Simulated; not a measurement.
# Au (Fm-3m): a series of runs, part 2 of 2

## 3. Single point, r2SCAN+U, 15.84 Å³/atom (volume scaled by 0.94)

The input, input.yaml:

```yaml
crystal:
  lattice:
    - [0.0, 1.9934577312, 1.9934577312]
    - [1.9934577312, 0.0, 1.9934577312]
    - [1.9934577312, 1.9934577312, 0.0]
  atoms:
    - { symbol: Au, position_ang: [0.0, 0.0, 0.0] }
hamiltonian:
  xc: r2scan
  pseudopotentials: { kind: paw }
  hubbard:
    sites: [{ species: Au, l: d, u_eff: 4.5 }]
    projectors: ortho-atomic
    double_counting: amf
kpoints:
  mp_grid: { grid: [11, 11, 11] }
scf:
  occupations: { method: gaussian, width: 0.05 }
output:
  forces: true
  stress: true
  eigenvalues: true
```

Potentials or basis: built-in PAW.

Run with:

```sh
$ dft run input.yaml --threads 1 --pin off --max-ram 2560MiB --backend cpu --events-out ev --progress --plain --runs-dir out
```

The log of the run:

```text
Warning: RAYON_NUM_THREADS=1 ignored (pool sized by the plan → 1); use --threads N
Engine: dft, aarch64-unknown-linux-gnu
Pseudopotentials: kind: paw
Pseudopotential: Au, paw, valence charge 19, recommended cutoff 500 eV (meta_gga), Au.paw
Functional definition: r2SCAN
  parameter k0 = 0.174
  parameter k1 = 0.065
  parameter a1 = 4.9479
  exchange = r2scan_x(k0 = k0, k1 = k1, a1 = a1)
  correlation = r2scan_c
Crystal: 1 atoms, lattice volume = 15.843 Å³
Basis set: ecut = 500 eV, 411 PW (Γ), exchange–correlation on 96×96×96 points (64 copies of the dense FFT grid, shifted against one another)
Bands: 14, of which v1, the nominal top of the filled ones, is band 10 counted from 1 (9 counted from 0)
Symmetry: 48 space group operations
Space group: Fm-3m (ITA 225), of the structure as read, at distance tolerance 2.5e-5 Å
k-points: 56 of 1331
Non-local potential: Au, projectors of the file, l = 0: 3, l = 1: 2, l = 2: 2, l = 3: 1
PAW form: soft (Blöchl's): semilocal exchange-correlation on the pseudo side does not see the compensation charge
PAW frozen core: Au, regenerated for the run's functional (the file was generated under x = pbe(κ = 0.804, μ = 0.2195149727645171), c = pbe(β = 0.06672455060314922))
PAW one-centre angular grid: Au, 590 points (default); XC on 160 Gauss nodes
Initial density: superposition of atomic densities (chi_scale 0.1, normalization cell)
Initial wavefunctions: pseudopotential atomic-orbital guess
Functional: x = r2scan, c = r2scan; τ floored in thin density (d = 2e-4 eV/Å³)
iter 1 solved again at ethr=2.26e-3 eV; its pass at ethr=3.10e-3 eV (dr2=4.29e-1 eV) is discarded
SCF iter   1: F=—  HF=-13163.509115 eV  |F-HF|=—  |Δ(HF+E_count)|=         —  Δρ=5.08e-2  dr2=4.30e-1  dr2_τ=9.61e-3  ethr=2.26e-3  ⟨swp⟩=1.0  Hψ=5282  notcnv=0
[... 14 lines left out ...]
Entropy (-TS):   -0.000064 eV (-0.064 meV/atom)
Fermi energy:    22.643567 eV
--- Per-component energies (eV) ---
  E_band       = -192.756712
  E_kinetic    = 607.715197
  E_local      = -1601.030442  (includes V_loc(G=0)·N_el)
  E_nonlocal   = 75.768462
  E_hartree    = 693.706750
  E_xc         = -219.165970
  E_vxc        = -308.305962  (∫ρ·V_xc dr)
  E_hubbard    = -0.001479  (on-site DFT+U / exact-exchange correction)
  E_vhub       = -0.002958  (the Hubbard potential's part of the band-sum identity)
  E_paw        = -9731.289628  (= ΣΔE_a)
  E_vpaw       = -375.296943  (= ΣTr[D̂ρ^β])
  E_aug_tail   = 0.000762  (compensation charges beyond the density's cutoff)
  E_vtau       = 20.981273  (kinetic-family band-sum trace: ∫τ·v_τ [+ j·A + Jᵃ·Aᵃ] dr)
  E_ewald      = -2988.947276
  E_core_change = -0.176324  (= ΣΔE_core)
  E_smearing   = -0.000064  (= −TS)
  E_closure    = -0.000000  (closes the sum)
  Σ components = -13163.420012   (vs F -13163.420012, Δ=0.00e0)
DFT+U double counting: amf (around mean field; hamiltonian.hubbard.double_counting)
--- Forces (eV/Å), atoms counted from 1 ---
  atom   1  Au    -0.00000000     0.00000000     0.00000000
  max |Σ_I F_I| component: 1.31e-31 eV/Å
--- Stress (GPa, compression-positive) ---
       21.132434       0.000000      -0.000000
       -0.000000      21.132434       0.000000
       -0.000000       0.000000      21.132434
  P = ⅓ Tr σ = 21.1324 GPa (211.324 kbar)
--- Band table (eV; the first three rows and the last of 56) ---
  k-point 0: bands = ["-85.3429", "-36.0775", "-36.0775", "-36.0775", "11.6686", "17.2265", "17.2265", "17.2265", "18.8973", "18.8973", "37.5803", "42.1468", "42.1468", "42.1468"]
  k-point 1: bands = ["-85.3413", "-36.1028", "-36.0813", "-36.0813", "11.9873", "17.1218", "17.3361", "17.3361", "18.8499", "18.8499", "37.9711", "40.5387", "42.5588", "42.5588"]
  k-point 2: bands = ["-85.3372", "-36.1703", "-36.0913", "-36.0913", "12.8510", "16.9585", "17.5244", "17.5244", "18.8627", "18.8627", "37.3828", "38.9233", "43.6231", "43.6231"]
  k-point 55: bands = ["-85.3176", "-36.2969", "-36.2799", "-36.1929", "15.6968", "16.3648", "17.0319", "18.7725", "20.6672", "27.3811", "29.0781", "30.2107", "33.6620", "45.2200"]
Occupation matrices written to <dir>
```

Run time: 2.7 s. Hardware: 1 thread of Arm Neoverse V1, shared host; peak memory 0.31 GiB.

Results:

```yaml
Free_energy: -13163.4200 eV
Pressure: 21.1 GPa
Band_gap_on_the_k_mesh: none (metal or under the smearing width)
```

Caveat: U without spin polarisation on a metal has little footing; the PAW data sets come from PBE, with cores solved anew for the run's functional, which leaves a small shift of forces and pressure; the U is typed as a test and isn't derived for this compound.

## 4. Single point, r2SCAN+U, 16.18 Å³/atom (volume scaled by 0.96)

Edit input.yaml of step 3 so:

```diff
@@ -2,5 +2,5 @@
   lattice:
-    - [0.0, 1.9934577312, 1.9934577312]
-    - [1.9934577312, 0.0, 1.9934577312]
-    - [1.9934577312, 1.9934577312, 0.0]
+    - [0.0, 2.0074966285, 2.0074966285]
+    - [2.0074966285, 0.0, 2.0074966285]
+    - [2.0074966285, 2.0074966285, 0.0]
   atoms:
```

Run with:

```sh
$ dft run input.yaml --threads 1 --pin off --max-ram 2560MiB --backend cpu --events-out ev --progress --plain --runs-dir out
```

Run time: 2.7 s. Hardware: 1 thread of Arm Neoverse V1, shared host; peak memory 0.31 GiB.

Results (log left out):

- Free energy: -13163.4587 eV
- Pressure: 15.7 GPa
- Band gap on the k mesh: none (metal or under the smearing width)

Caveat: U without spin polarisation on a metal has little footing; the PAW data sets come from PBE, with cores solved anew for the run's functional, which leaves a small shift of forces and pressure; the U is typed as a test and isn't derived for this compound.

## 5. Single point, r2SCAN+U, 16.52 Å³/atom (volume scaled by 0.98)

Edit input.yaml of step 4 so:

```diff
@@ -2,5 +2,5 @@
   lattice:
-    - [0.0, 2.0074966285, 2.0074966285]
-    - [2.0074966285, 0.0, 2.0074966285]
-    - [2.0074966285, 2.0074966285, 0.0]
+    - [0.0, 2.0213418704, 2.0213418704]
+    - [2.0213418704, 0.0, 2.0213418704]
+    - [2.0213418704, 2.0213418704, 0.0]
   atoms:
```

Run with:

```sh
$ dft run input.yaml --threads 1 --pin off --max-ram 2560MiB --backend cpu --events-out ev --progress --plain --runs-dir out
```

It took 2.7 s on 1 thread of Arm Neoverse V1, shared host; peak memory 0.31 GiB.

The run converged. Its results:

| Quantity | Value |
| --- | --- |
| Free energy | -13163.4867 eV |
| Pressure | 11.0 GPa |
| Band gap on the k mesh | none (metal or under the smearing width) |

Caveat: U without spin polarisation on a metal has little footing; the PAW data sets come from PBE, with cores solved anew for the run's functional, which leaves a small shift of forces and pressure; the U is typed as a test and isn't derived for this compound.

## 6. Single point, r2SCAN+U, 16.85 Å³/atom

Edit input.yaml of step 5 so:

```diff
@@ -2,5 +2,5 @@
   lattice:
-    - [0.0, 2.0213418704, 2.0213418704]
-    - [2.0213418704, 0.0, 2.0213418704]
-    - [2.0213418704, 2.0213418704, 0.0]
+    - [0.0, 2.035, 2.035]
+    - [2.035, 0.0, 2.035]
+    - [2.035, 2.035, 0.0]
   atoms:
```

Potentials or basis: built-in PAW.

Run with:

```sh
$ dft run input.yaml --threads 1 --pin off --max-ram 2560MiB --backend cpu --events-out ev --progress --plain --runs-dir out
```

Run time: 2.7 s. Hardware: 1 thread of Arm Neoverse V1, shared host; peak memory 0.31 GiB.

Results (log left out):

| Property | Result |
| --- | --- |
| Free energy | -13163.5053 eV |
| Pressure | 6.8 GPa |
| Band gap on the k mesh | none (metal or under the smearing width) |

Caveat: U without spin polarisation on a metal has little footing; the PAW data sets come from PBE, with cores solved anew for the run's functional, which leaves a small shift of forces and pressure; the U is typed as a test and isn't derived for this compound.

## 7. Single point, r2SCAN+U, 17.19 Å³/atom (volume scaled by 1.02)

Edit input.yaml of step 6 so:

```diff
@@ -2,5 +2,5 @@
   lattice:
-    - [0.0, 2.035, 2.035]
-    - [2.035, 0.0, 2.035]
-    - [2.035, 2.035, 0.0]
+    - [0.0, 2.048477214, 2.048477214]
+    - [2.048477214, 0.0, 2.048477214]
+    - [2.048477214, 2.048477214, 0.0]
   atoms:
@@ -22 +22,5 @@
   eigenvalues: true
+  write_density: true
+  write_potential: true
+  elf: true
+  volumetric_format: npy
```

Run with:

```sh
$ dft run input.yaml --threads 1 --pin off --max-ram 2560MiB --backend cpu --events-out ev --progress --plain --runs-dir out
```

It took 3.2 s on 1 thread of Arm Neoverse V1, shared host; peak memory 0.32 GiB.

It converged, with:

```
Free energy            : -13163.5158 eV
Pressure               : 3.2 GPa
Band gap on the k mesh : none (metal or under the smearing width)
```

Caveat: U without spin polarisation on a metal has little footing; the PAW data sets come from PBE, with cores solved anew for the run's functional, which leaves a small shift of forces and pressure; the U is typed as a test and isn't derived for this compound.

## 8. Single point, r2SCAN+U, 17.53 Å³/atom (volume scaled by 1.04)

Edit input.yaml of step 7 so:

```diff
@@ -2,5 +2,5 @@
   lattice:
-    - [0.0, 2.048477214, 2.048477214]
-    - [2.048477214, 0.0, 2.048477214]
-    - [2.048477214, 2.048477214, 0.0]
+    - [0.0, 2.0617793868, 2.0617793868]
+    - [2.0617793868, 0.0, 2.0617793868]
+    - [2.0617793868, 2.0617793868, 0.0]
   atoms:
@@ -22,5 +22 @@
   eigenvalues: true
-  write_density: true
-  write_potential: true
-  elf: true
-  volumetric_format: npy
```

Run with:

```sh
$ dft run input.yaml --threads 1 --pin off --max-ram 2560MiB --backend cpu --events-out ev --progress --plain --runs-dir out
```

Run time: 3 s. Hardware: 1 thread of Arm Neoverse V1, shared host; peak memory 0.32 GiB.

Results (log left out):

```yaml
Free_energy: -13163.5190 eV
Pressure: 0.0 GPa
Band_gap_on_the_k_mesh: none (metal or under the smearing width)
```

Caveat: U without spin polarisation on a metal has little footing; the PAW data sets come from PBE, with cores solved anew for the run's functional, which leaves a small shift of forces and pressure; the U is typed as a test and isn't derived for this compound.

## 9. Single point, r2SCAN+U, 17.87 Å³/atom (volume scaled by 1.06)

Edit input.yaml of step 8 so:

```diff
@@ -2,5 +2,5 @@
   lattice:
-    - [0.0, 2.0617793868, 2.0617793868]
-    - [2.0617793868, 0.0, 2.0617793868]
-    - [2.0617793868, 2.0617793868, 0.0]
+    - [0.0, 2.0749120936, 2.0749120936]
+    - [2.0749120936, 0.0, 2.0749120936]
+    - [2.0749120936, 2.0749120936, 0.0]
   atoms:
```

Potentials or basis: built-in PAW.

Run with:

```sh
$ dft run input.yaml --threads 1 --pin off --max-ram 2560MiB --backend cpu --events-out ev --progress --plain --runs-dir out
```

Run time: 3 s. Hardware: 1 thread of Arm Neoverse V1, shared host; peak memory 0.32 GiB.

Results (log left out):

```
Free energy            : -13163.5159 eV
Pressure               : -2.8 GPa
Band gap on the k mesh : none (metal or under the smearing width)
```

Caveat: U without spin polarisation on a metal has little footing; the PAW data sets come from PBE, with cores solved anew for the run's functional, which leaves a small shift of forces and pressure; the U is typed as a test and isn't derived for this compound.

## 10. Equation of state, r2SCAN+U

Potentials or basis: built-in PAW.

This step only gathers the single runs of the series.

What came out:

| Quantity | Value |
| --- | --- |
| Equilibrium volume | 17.53 Å³/atom |
| Bulk modulus | 156 GPa |
| Pressure derivative of the bulk modulus | 5.8 |

Energy against volume, from the lowest point:
```tsv
volume (Å³/atom)	energy (meV/atom)
15.843	99.01
16.181	60.35
16.518	32.33
16.855	13.68
17.192	3.24
17.529	0.00
17.866	3.10
```

Caveat: the PAW data sets were made with another functional, which shifts forces and pressure a little; the U is typed as a test and isn't derived for this compound. Spin-orbit coupling is left out, which matters for the levels of Au.

## 11. How close it comes

Step 10. A measured bulk modulus of Au is 167 GPa (quoted in “Exploring toroidal anvil profiles for larger sample volumes above 4 Mbar”, 2024, pmc:11102561); the calculated 156 GPa misses it by -6.4 %. The fit is for a static lattice scaled at fixed shape and fixed fractional positions.
